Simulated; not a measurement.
Input and command of a calculation (plane waves; scalar-relativistic PAW potentials unless the input names others):

```yaml
crystal:
  lattice:
    - [3.2024995618, 0.0, 0.0]
    - [-1.6012497809, 4.2232001607, 0.0]
    - [0.0, 0.0, 26.9092506096]
  atoms:
    - { symbol: SIx, position: [0.4301706654, 0.8603413308, 0.3158765037] }
    - { symbol: W, position: [0.1437589313, 0.2875178626, 0.3527131646] }
    - { symbol: Si, position: [0.8573471973, 0.7146943945, 0.3895498253] }
    - { symbol: Si, position: [0.5739295967, 0.1478591934, 0.4260013976] }
    - { symbol: W, position: [0.2854830374, 0.571065615, 0.4624988031] }
    - { symbol: Si, position: [0.0003675971, 0.0008987116, 0.4993109139] }
    - { symbol: Si, position: [0.7118755937, 0.4233728879, 0.5384184098] }
    - { symbol: W, position: [0.4257906962, 0.8514548471, 0.5695475527] }
    - { symbol: Si, position: [0.1346443754, 0.2687453909, 0.6109296926] }
    - { symbol: Ge, position: [0.465259479, 0.9273794493, 0.6692409444] }
basis:
  ecutwfc: 420
kpoints:
  mp_grid: { grid: [10, 7, 1] }
hamiltonian:
  xc: pbesol
scf:
  occupations: { method: gaussian, width: 0.1 }
  max_iter: 100
output:
  forces: true
  eigenvalues: true
efield:
  axis: 3
  dipole_correction: true
  ramp_width: 0.04
```

```bash
dft run input.yaml --threads 2 --pin off --max-ram 5120MiB --backend cpu --events-out ev --progress --plain --runs-dir out
```

Question: What will the program do with this input?

Answer: The program refuses it, because of an unknown element (crystal.atoms[0].symbol: "Si" → "SIx"). With the sound run's settings it is accepted.

Abridged log:
```
Error: YAML parse error: error: line 7 column 17: `SIx` is not an element symbol (H … Og, case-exact)
 --> <input>:7:17
  |
5 |     - [0.0, 0.0, 26.9092506096]
6 |   atoms:
7 |     - { symbol: SIx, position: [0.4301706654, 0.8603413308, 0.3158765037] }
  |                 ^ `SIx` is not an element symbol (H … Og, case-exact)
8 |     - { symbol: W, position: [0.1437589313, 0.2875178626, 0.3527131646] }
9 |     - { symbol: Si, position: [0.8573471973, 0.7146943945, 0.3895498253] }
  |
```